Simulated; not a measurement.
## A series in volume per atom on InTe

Results calculated with an electronic-structure code, not measured. Periodic Kohn-Sham DFT of a crystal at fixed atoms; pressure and stress are positive in compression; the energy is the free energy less that of spherical unpolarised free atoms; site moments are those in the method's own spheres, positive along +z.

Cell of the first row (space group Fm-3m, No. 225):
```
CELL_PARAMETERS angstrom
0.00000 2.82610 2.82610
2.82610 0.00000 2.82610
2.82610 2.82610 0.00000
ATOMIC_POSITIONS crystal
In 0.00000 0.00000 0.00000
Te 0.50000 0.50000 0.50000
```

Settings of every row: method all-electron LAPW; functional PBEsol; relativity scalar; k mesh 10x10x10; filling fermi-dirac; smearing width 0.03 eV; basis error target 0.5 meV/atom; nucleus gaussian.

Atom start moment: 0 on all atoms.

Limits: all rows lie far from zero pressure; no spin-orbit coupling on heavy atoms.

```csv
row,volume per atom (Å³),pressure (GPa),energy less free atoms (eV/atom)
1,22.572,23.916,-3.1487
2,23.052,20.911,-3.2159
3,23.532,18.13,-3.2743
4,23.772,16.841,-3.3005
5,24.013,?,?
6,24.253,14.451,-3.3474
7,24.493,13.346,-3.3682
8,24.973,11.303,-3.4051
9,25.453,9.472,-3.4362
```

Question: what pressure and energy less free atoms should row 5 give?

Worked fit of pressure. Take u = (V_r/V)^(2/3) − 1 with V_r = 24.012 Å³ an atom, which is twice the finite (Eulerian) strain; such expansions in the strain, on which the Birch-Murnaghan equation of state is built, carry the rest volume and the bulk modulus. The shown rows have u = 0.04209, 0.02757, 0.01355, 0.00672, -0.00664, -0.01314, -0.02582, -0.03811. Least squares give pressure = 15.6236 + 178.627 × u + 445.4 × u² GPa; a straight line predicts inner rows, each left out in turn, worse (root mean square 0.23 against 0.015 GPa). The rows lie off it by -0.015, 0.024, 0.004, -0.003, -0.006, -0.007, -0.005, 0.009 (root mean square 0.011 GPa). The withheld row has u = -3e-05, so the fit gives 15.6236 + 178.627 × (-3e-05) + 445.4 × (-3e-05)² = 15.618 GPa.

The calculation gave 15.615 GPa. The fit lies 0.003 GPa (0.021 % of the column's range) above it; its largest miss of a shown row is 0.024 GPa.

Worked fit of energy less free atoms. Take u = (V_r/V)^(2/3) − 1 with V_r = 24.012 Å³ an atom, which is twice the finite (Eulerian) strain; such expansions in the strain, on which the Birch-Murnaghan equation of state is built, carry the rest volume and the bulk modulus. The shown rows have u = 0.04209, 0.02757, 0.01355, 0.00672, -0.00664, -0.01314, -0.02582, -0.03811. Least squares give energy less free atoms = −3.32478 + 3.5109 × u + 15.679 × u² + 7.2 × u³ eV/atom; a parabola predicts inner rows, each left out in turn, worse (root mean square 0.00012 against 2.3e-05 eV/atom). All shown rows lie on it to the printed digit. The withheld row has u = -3e-05, so the fit gives −3.32478 + 3.5109 × (-3e-05) + 15.679 × (-3e-05)² + 7.2 × (-3e-05)³ = -3.3249 eV/atom.

The calculation gave -3.3248 eV/atom. The fit lies 0.0001 eV/atom (0.035 % of the column's range) below it, one unit of the last digit.

Cost: 9 timed runs behind this (inputs of 2 atoms) needed 8.9 to 25 s of wall time each (median 16 s), on one thread of Arm Neoverse V2 or Intel Xeon 6975P-C (Granite Rapids). Launch command: `dft run input.yaml --threads 1 --pin off --max-ram 3072MiB --backend cpu --events-out ev --progress --plain --runs-dir out`. The hosts were shared, and the program was a development build.
